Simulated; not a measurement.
The system is TaSeS.

```xyz
3
Lattice="3.4333 0.0000 0.0000 -1.7167 2.9733 0.0000 0.0000 0.0000 6.3999" Properties=species:S:1:pos:R:3 pbc="T T T"
Ta    0.0000    0.0000    0.0678
Se    1.7167    0.9911    4.7610
S     0.0000    1.9822    1.5712
```

The cell comes from a database or a generator and needn't be the stable form of this composition.

```yaml
Program: an electronic-structure code
Task: relaxation of cell and atoms
Functional: PBEsol
Dispersion: D4
Potentials_or_basis: built-in PAW
Cutoff: "420 eV (not typed: the program's choice for these potentials)"
k_mesh: 9 × 9 × 4
Occupations: fermi-dirac, width 0.05 eV
Spin: no spin polarisation
```

At the start: volume 21.78 Å³/atom.

Q: Where does the relaxation end?

A: It ends after 7 steps and the volume is 19.17 Å³/atom (-12.0 %); space group P3m1 (No. 156, to 0.05 Å).

Step by step:
```
step  energy change (eV)  largest force (eV/Å)  volume (Å³)
   1              0.0000                0.4151        65.33
   2             -0.0498                0.6478        56.58
   3             -0.1049                0.0392        58.43
   4             -0.1085                0.0511        57.08
   5             -0.1090                0.0121        57.59
   6             -0.1090                0.0022        57.51
   7             -0.1081                0.0023        57.51
```

Final structure:
```
Ta Se S
1.0
     3.34880    0.00000    0.00000
    -1.67440    2.90014    0.00000
     0.00000    0.00000    5.92146
Ta Se S
1 1 1
Direct
  0.00000 0.00000 0.01067
  0.66667 0.33333 0.72321
  0.33333 0.66667 0.26611
```

Caveat: the plane-wave basis is chosen anew once the cell has moved, so the energies of steps on either side of that aren't comparable; the PAW data sets come from PBE, with cores solved anew for the run's functional, which leaves a small shift of forces and pressure.

Timing: the PBEsol+D4 cell relaxation behind this (3 atoms in its input) took 19 s on 2 threads of Intel Xeon Platinum 8375C (Ice Lake), with a peak memory of 0.48 GiB. The command was `dft run input.yaml --threads 2 --pin off --max-ram 5632MiB --backend cpu --events-out ev --progress --plain --runs-dir out`. The host was shared, and the program was a development build.
